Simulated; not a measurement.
**ScPt: properties at the relaxed cell**

One table from this session's results is given with a row withheld; the runs are named, their logs left out.

Method: DFT PBE, scalar-relativistic, plane waves, PAW.

1 further run of the same task is left out (set aside as unsound or not needed).

### The system as given

The structure is cubic, space group Pm-3m (No. 221). Conventional cell: a = 3.303 Å, b = 3.303 Å, c = 3.303 Å, α = 90.00°, β = 90.00°, γ = 90.00°. Sc (site symmetry m-3m) is surrounded by 8 Pt at 2.86 Å. Pt (site symmetry m-3m) is surrounded by 8 Sc at 2.86 Å.

As a file:

```
Sc Pt
1.0
     3.30341    0.00000    0.00000
     0.00000    3.30341    0.00000
     0.00000    0.00000    3.30341
Sc Pt
1 1
Direct
  0.50000 0.50000 0.50000
  0.00000 0.00000 0.00000
```

This cell was relaxed beforehand with the same method: volume 18.02 Å³/atom, gap on the mesh none (metal).

Set-up of the first run:

The input, input.yaml:

```yaml
crystal:
  lattice:
    - [3.3034131898, 0.0, 0.0]
    - [0.0, 3.3034131898, 0.0]
    - [0.0, 0.0, 3.3034131898]
  atoms:
    - { symbol: Sc, position: [0.5, 0.5, 0.5] }
    - { symbol: Pt, position: [0.0, 0.0, 0.0] }
basis:
  ecutwfc: 420
kpoints:
  mp_grid: { grid: [14, 14, 14] }
  band_path:
    path:
      - [[0.0, 0.0, 0.0], [0.0, 0.5, 0.0], [0.5, 0.5, 0.0], [0.0, 0.0, 0.0], [0.5, 0.5, 0.5], [0.0, 0.5, 0.0]]
      - [[0.5, 0.5, 0.5], [0.5, 0.5, 0.0]]
    npoints: 14
hamiltonian:
  xc: pbe
scf:
  occupations: { method: gaussian, width: 0.1 }
  n_extra_bands: 6
output:
  forces: true
  stress: true
  eigenvalues: true
  populations: true
  dos: { projected: true, de: 0.02, nscf_kmesh: { grid: [21, 21, 21] } }
  bader: true
  write_density: true
  write_potential: true
  elf: true
  volumetric_format: npy
```

On the command line:

```console
$ dft run input.yaml --threads 1 --pin off --max-ram 2560MiB --backend cpu --events-out ev --progress --plain --runs-dir out
```

Steps of the session up to this table: Electronic structure at the relaxed geometry; Back to the database's cell; The cell scaled to 0.97 of its volume; Point at V/V0 = 1.03; Volume × 0.94; The cell scaled to 1.06 of its volume; The cell scaled to 0.91 of its volume; Volume × 1.10; Volume × 0.88.

One of the session's tables, all rows but one given; the rest of the session is left out.

It belongs to the step «Equation of state». 

| volume (Å³/atom) | energy above the lowest point (meV/atom) | pressure (GPa) |
| --- | --- | --- |
| 15.861 | 140.2 | 23.24 |
| 16.402 | 74.3 | 15.96 |
| 16.943 | ? | ? |
| 17.484 | 7.3 | 4.48 |
| 18.024 | 0.0 | -0.01 |
| 18.565 | 6.7 | -3.83 |
| 19.106 | 25.3 | -7.07 |
| 19.827 | 65.5 | -10.63 |

Q: Estimate the row for volume (Å³/atom) = 16.943 from the others.

Worked estimate for «energy above the lowest point (meV/atom)». A straight line through the neighbours (16.402, 74.3) and (17.484, 7.3) gives 74.3 + (7.3 − 74.3) × (16.943 − 16.402) / (17.484 − 16.402) = 40.8; a parabola fitted to 4 rows on both sides gives 31.0.

As computed: energy above the lowest point (meV/atom): 31.2; pressure (GPa): 9.76. In «energy above the lowest point (meV/atom)» the line misses by +9.6 and the parabola by -0.2.

Caveats from the session: The projections leave out shells that the potentials don't hold, such as empty d states.

Wall times with 2 atoms in the input, where recorded: PBE single point (9 runs), 3.4 to 26 s each on one thread of Intel Xeon Platinum 8375C (Ice Lake); PBE cell relaxation, 25 s on one thread of Arm Neoverse V1. This isn't a like-for-like benchmark. The hosts were shared, and the program was a development build.
